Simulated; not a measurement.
**LuPO₄ (I4_1/amd) by several functionals**

All numbers come from an electronic-structure code. No magnetic order and no zero-point or thermal motion.

Structure: LuPO₄ (I4_1/amd) from a database of computed structures, at its r2SCAN minimum. The symmetry is I4_1/amd (No. 141, tetragonal); a = 6.796 Å, c = 5.954 Å in the conventional setting, 11.46 Å³ an atom. Around Lu lie 8 O at 2.26–2.34 Å; around P lie 4 O at 1.54 Å; around O lie 1 P at 1.54 Å and 2 Lu at 2.26–2.34 Å.

```cif
data_structure
_symmetry_space_group_name_H-M 'I4_1/amd:1'
_symmetry_Int_Tables_number 141
_cell_length_a 6.7961
_cell_length_b 6.7961
_cell_length_c 5.9544
_cell_angle_alpha 90.000
_cell_angle_beta 90.000
_cell_angle_gamma 90.000
_cell_volume 275.01
loop_
_atom_site_label
_atom_site_type_symbol
_atom_site_symmetry_multiplicity
_atom_site_Wyckoff_symbol
_atom_site_fract_x
_atom_site_fract_y
_atom_site_fract_z
_atom_site_occupancy
Lu1 Lu 4 a 0.00000 0.00000 0.00000 1
P1 P 4 b 0.50000 0.00000 0.25000 1
O1 O 16 h 0.00000 0.17663 0.33794 1
```

Relaxed lattice by functional, symmetry kept:
```
functional  k mesh  a (Å)  c (Å)  volume (Å³/atom)
       PBE   6×6×6  6.882  5.997             11.83
    r2SCAN   6×6×6  6.796  5.954             11.46
```

Gaps on the r2SCAN cell, each the least over its mesh and the special points:
```
  level  k mesh  gap (eV)    kind  edges  least direct gap (eV)
    PBE   6×6×6      6.14  direct      Γ                   6.14
PBE+SOC   6×6×6      6.14  direct      Γ                   6.14
 r2SCAN   6×6×6      6.87  direct      Γ                   6.87
  HSE06   4×4×4      8.03  direct      Γ                   8.03
   PBE0   4×4×4      8.78  direct      Γ                   8.78
```
PBE: smearing of 0.02 eV; the others have fixed occupations.
Wave cutoffs: 420 eV, 500 eV (r2SCAN).

The HSE06 gap is direct at Γ: 8.03 eV. Spin-orbit coupling changes the PBE gap by 0.00 eV, to 6.14 eV.

r2SCAN covers 39 % of the step from PBE to HSE06. For gaps to 0.1 eV, spin-orbit coupling (up to 0.01 eV here) can be left out. All these functionals give a gap of the same kind, direct.

Only the levels marked +SOC include spin-orbit coupling.

The meshes of the hybrids are coarse, so their gaps aren't converged to the digits shown.

Cost: 7 timed runs behind this (inputs of 12 atoms) needed 3.6 s to 1.9 min of wall time each (median 8.2 s), on one NVIDIA H100 GPU, with 2 threads of AMD EPYC 7R13 (Zen 3). For example: r2SCAN single point, 3.6 s; PBE band structure, 5.2 s; r2SCAN relaxation, 7.3 s; PBE relaxation, 8.2 s; HSE06 single point, 59 s; PBE0 single point, 1.9 min. The times give a sense of scale, and aren't a controlled comparison. The hosts were shared, and the program was a development build.
